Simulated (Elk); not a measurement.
## Deep levels in DyAg

```xyz
2
Lattice="3.6230 0.0000 0.0000 0.0000 3.6230 0.0000 0.0000 0.0000 3.6230" Properties=species:S:1:pos:R:3 pbc="T T T"
Dy    1.8115    1.8115    1.8115
Ag    0.0000    0.0000    0.0000
```

Atoms are numbered in the order listed.

Conventional cell: a = 3.623 Å, b = 3.623 Å, c = 3.623 Å, α = 90.00°, β = 90.00°, γ = 90.00°. Dy (atom 1) is surrounded by 8 Ag at 3.14 Å. Around Ag (atom 2) lie 8 Dy at 3.14 Å.

The cell comes from COD entry 1509295, which wasn't checked; take it as a given geometry.

Semilocal functionals without a Hubbard term describe localised f shells poorly; where the shell is localised, the real material differs.

Runs of this kind can end on a higher state of the open shell or of the magnetic order, so this needn't be the ground state of the method.

All numbers below come from DFT, PBE, all-electron APW+lo, Dirac cores, scalar-relativistic bands (Elk 11.2.3 with local patches).

Settings: a Γ-centred 8×8×8 k mesh, Fermi–Dirac smearing of 0.0272 eV, R·Kmax = 8 on the mean sphere radius, lmax = 10, spin-polarised from start moments Dy1 up, ending with a cell moment of 4.77 μB; no run of a second program bears this one out, and levels, gaps and moments can depend on Elk's basis and start.

Levels are Kohn–Sham eigenvalues in eV below the Fermi level. Cores are solved by the Dirac equation on point nuclei, without Breit or QED terms; the bands are scalar-relativistic. These are initial-state values: measured binding energies are usually larger (except deep s levels of the heaviest atoms), while splittings and shifts carry over better.

Dy1 (sphere radius 2.80 bohr, 64.15 e inside): 1s 53601.8, 2s 8920.2, 2p1/2 8482.7, 2p3/2 7682.4, 3s 1984.98, 3p1/2 1794.34, 3p3/2 1628.15, 3d3/2 1300.83, 3d5/2 1264.55, 4s 391.70, 4p1/2 316.49, 4p3/2 279.28, 4d3/2 155.50, 4d5/2 148.75

(1) List the core levels of Ag2.

(2) What are the spin–orbit splittings of the core shells of Dy1?

Results:

(1) 1s 25313.8, 2s 3724.4, 2p1/2 3460.8, 2p3/2 3285.4, 3s 680.92, 3p1/2 576.10, 3p3/2 545.15, 3d3/2 359.64, 3d5/2 353.41.

(2) 2p 800.3 eV, 3p 166.2 eV, 3d 36.3 eV, 4p 37.2 eV, 4d 6.8 eV.

Time and hardware: a run of the Elk calculation behind this (2 atoms in its input) needed 2.9 min on one thread of Arm Neoverse V2. Command: `OMP_NUM_THREADS=1 elk`. The host was shared with other jobs, which can slow a run.
